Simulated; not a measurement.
# Ti: ideal shear of a crystal plane

These are results of an electronic-structure code, DFT PBE, scalar-relativistic, plane waves, PAW, not measurements. Settings: plane waves to 420 eV, k-mesh 23×23×5 (Γ-centred), Gaussian smearing 0.15 eV. No spin polarisation. Energies are free energies at this smearing, counted from the undisturbed cell; pressure is positive in compression.

Reference structure (relaxed at this level; with this scan's settings it stands at 0.1 GPa):

```
Ti
1.0
    -2.93846    0.00000    0.00000
    -1.46923   -2.54478    0.00000
     0.00000    0.00000   13.95190
Ti
6
Direct
  0.33333 0.33333 0.74998
  0.33333 0.33333 0.08332
  0.33333 0.33333 0.41665
  0.66667 0.66667 0.91665
  0.66667 0.66667 0.24998
  0.66667 0.66667 0.58332
```

The cut lies on the cell's a–b face, a (0 0 1) plane (indices in the standard cell, whose axes needn't be the Cartesian ones shown) of area 7.48 Å², between layers 2.33 Å apart. Vector c is tilted by f times 1·a + 1·b (length 5.090 Å) with the atoms' Cartesian places fixed: one unrelaxed fault a cell. The traction is dγ/du, the slope of γ against the slip u in Å.

```csv
f,γ (mJ/m²),traction (GPa)
0.0000,0,0.0
0.1667,506,8.8
0.3333,1126,0.0
0.5000,639,-6.3
0.6667,295,0.0
0.8333,346,-4.4
```

Task: Read off the first barrier and the stress needed to climb it, and compare with Frenkel's sinusoid.

Result: The first sampled maximum lies at f = 0.333, a slip of 1.70 Å, with γ ≈ 1126 mJ/m², which stands in for the unstable fault energy γ_us, and the steepest sampled slope before it is 8.8 GPa. A sinusoid γ = γ_us sin²(πu/λ) with its maximum there has λ = 3.39 Å and a largest slope πγ_us/λ = 10.4 GPa (1 mJ/m² per Å = 0.01 GPa). The stand-in is too high: a rotation axis of order three or more passes through this point, so the curvature is the same in every direction of the plane and the point is a peak of the γ-surface, which slip goes round.

Task: Is there a metastable fault on this line?

Result: The samples dip to a local minimum of 295 mJ/m² at f = 0.667. If it survives relaxation and slip across the line, it is a planar fault that lets a dislocation split into partials, more widely the lower its energy. Between this point and the perfect stacking at f = 1 the samples rise only to 346 mJ/m², so slip in the opposite sense meets a far lower barrier than the first maximum.

The cut is rigid; relaxing the faces lowers these energies and usually the stresses.

In a metal these slopes depend on the k mesh and the smearing.

Cost: 6 runs of about 11 core-minutes in all, on Intel Xeon 6975P-C (Granite Rapids) (shared hosts).